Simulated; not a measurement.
Level of theory: DFT, r2SCAN, PAW with the program's default frozen-core files, scalar-relativistic.

Fixed geometries (conventional cell, sites, source; prototypes and MP cells may be hypothetical) and settings:

TiSb: P6_3/mmc, a = 4.06 Å, b = 4.06 Å, c = 6.17 Å, α = 90.00°, β = 90.00°, γ = 120.00°; Ti 2a (0.000 0.000 0.000), Sb 2c (0.333 0.667 0.250); MP-relaxed cell mp-2187; 9×9×6 k mesh, smearing 0.08 eV, no spin
NiSb: P6_3/mmc, a = 3.93 Å, b = 3.93 Å, c = 5.12 Å, α = 90.00°, β = 90.00°, γ = 120.00°; Ni 2a (0.000 0.000 0.000), Sb 2c (0.333 0.667 0.250); MP-relaxed cell mp-810; 10×10×7 k mesh, smearing 0.08 eV, no spin
SbS: P-1, a = 3.87 Å, b = 5.01 Å, c = 10.36 Å, α = 83.91°, β = 87.94°, γ = 89.42°; Sb 2i (0.269 0.808 0.421), S 2i (0.761 0.425 0.362); MP-relaxed cell mp-1065860; 10×8×4 k mesh, smearing 0.05 eV, no spin
SbPd: P6_3/mmc, a = 4.11 Å, b = 4.11 Å, c = 5.64 Å, α = 90.00°, β = 90.00°, γ = 120.00°; Sb 2c (0.333 0.667 0.250), Pd 2a (0.000 0.000 0.000); MP-relaxed cell mp-1769; 9×9×6 k mesh, smearing 0.08 eV, no spin

Semilocal functionals give too small gaps and can close them; gaps under 0.4 eV may also close off the mesh.

No spin–orbit coupling, which matters for the heavy atoms here.

The table gives the Bader charge on Sb.

```csv
compound,charge,gap
TiSb (P6_3/mmc),-1.25 e,none
NiSb (P6_3/mmc),+0.20 e,none
SbS (P-1),+0.79 e,none
SbPd (P6_3/mmc),+0.40 e,none
```

Run times: 4 timed runs behind this (inputs of 4 atoms) took 34 to 78 s of wall time each, on one thread of AMD EPYC 7R43 (Zen 3), where recorded. Launch command of the longest: `dft run input.yaml --threads 1 --pin off --max-ram 4096MiB --backend cpu --events-out ev --progress --plain --runs-dir out`. Some hosts were shared with other jobs. The program was a development build.
